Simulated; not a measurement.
# Ti2O: the effect of exact exchange

Crystal: Ti2O.

```
Ti O
1.0
     2.91940    0.00000    0.00000
    -1.45970    2.52827    0.00000
     0.00000    0.00000    4.71300
Ti O
2 1
Direct
  0.33333 0.66667 0.72126
  0.66667 0.33333 0.27874
  0.00000 0.00000 0.00000
```

Alike in all runs:

* Program: an electronic-structure code
* Task: single point
* Functional: HSE06 form with a typed share of exact exchange
* Potentials or basis: built-in PAW
* Cutoff: 420 eV (not typed: the program's choice for these potentials)
* k mesh: 5 × 5 × 3
* Occupations: fermi-dirac, width 0.05 eV
* Spin: no spin polarisation

```csv
exact exchange,pressure (GPa),largest force (eV/Å)
0.25,6.0,0.85
0.3,?,?
0.4,2.7,0.69
0.5,0.6,0.58
```

What does the run with exact exchange 0.3 give?

Pressure 4.9 GPa; largest force 0.80 eV/Å.

Worked out: A straight line through the other rows of the pressure, of slope -21.6 GPa per unit of exact exchange, gives 4.9 GPa, against the run's 4.9. A straight line through the other rows of the largest force, of slope -1.08 eV/Å per unit of exact exchange, gives 0.80 eV/Å, against the run's 0.80.

Caveats: all runs use coarse meshes; the PAW data sets come from PBE, with cores solved anew for the run's functional, which leaves a small shift of forces and pressure; the thresholds are loose for stress.

Cost: 4 timed runs behind this (inputs of 3 atoms) took 8.7 to 12 s of wall time each, on 2 threads of Intel Xeon Platinum 8559C (Emerald Rapids). Launch command: `dft run input.yaml --threads 2 --pin off --max-ram 5632MiB --backend cpu --events-out ev --progress --plain --runs-dir out`. The hosts were shared with other jobs. The program was a development build.
